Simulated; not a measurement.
Runs of the program on HfTe2. Symmetry: P-3m1, No. 164, trigonal system. The conventional cell has a = 3.992 Å, b = 3.992 Å, c = 7.032 Å, α = 90.00°, β = 90.00°, γ = 120.00°. Hf (site symmetry -3m) is surrounded by 6 Te at 2.89 Å. Te (site symmetry 3m) is surrounded by 3 Hf at 2.89 Å. The cell is a database's computed one.

```tsv
task	level	potentials or basis	U	cell	k mesh	cutoff (eV)	hubbard projectors	double counting	gap on the mesh (eV)	pressure (GPa)	relaxed volume (Å³/atom)
relaxation of cell and atoms	SVWN5	built-in PAW	-	relaxed	8 × 8 × 4	420	-	-	-	0.0	27.60
relaxation of cell and atoms	PBEsol+U	built-in PAW	Hf d U = 5 eV	relaxed	8 × 8 × 4	420	ortho-atomic (the default)	fll (the default)	0.91	0.0	(a)
relaxation of cell and atoms	BLYP	built-in PAW	-	relaxed	8 × 8 × 4	420	-	-	-	0.0	(b)
phonons	LDA	built-in PAW	-	as given	7 × 7 × 3	420	-	-	none	-	-
```

Alike in all rows: no spin polarisation; smearing fermi-dirac 0.05 eV.

Problem. Fill in the values left out.

Solution. (a) 32.92; (b) 49.19.

Caveats: the PAW data sets come from PBE, with cores solved anew for the run's functional, which leaves a small shift of forces and pressure; the plane-wave basis is chosen anew once the cell has moved, so the energies of steps on either side of that aren't comparable (some runs); spin-orbit coupling is left out, which moves the levels of the heavy elements (some runs); this functional lacks dispersion, which binds the layers, so the pressure and a relaxed spacing across them are unreliable (some runs); the U is typed as a test and isn't derived for this compound (some runs); the volume moved by over 15 % (some runs); this functional lacks dispersion, which binds the layers, so the pressure and a relaxed spacing across them are unreliable, and here the layers came unbound (some runs).

A k mesh can miss the band edges, and the runs leave out spin-orbit coupling on Hf, Te.

A gap of «none» marks a metal or a gap under the smearing width.

Runs at the PBE level aren't shown here.

Wall times: SVWN5 cell relaxation (3 atoms), 25 s; PBEsol+U cell relaxation (3 atoms), 28 s; LDA phonon run, 43 s; BLYP cell relaxation (3 atoms), 94 s. They ran on 2 threads of Arm Neoverse V2. Launch command: `dft run input.yaml --threads 2 --pin off --max-ram 5120MiB --backend cpu --events-out ev --progress --plain --runs-dir out`. Each time covers all that its run computed. The hosts were shared with other jobs. The program was a development build.
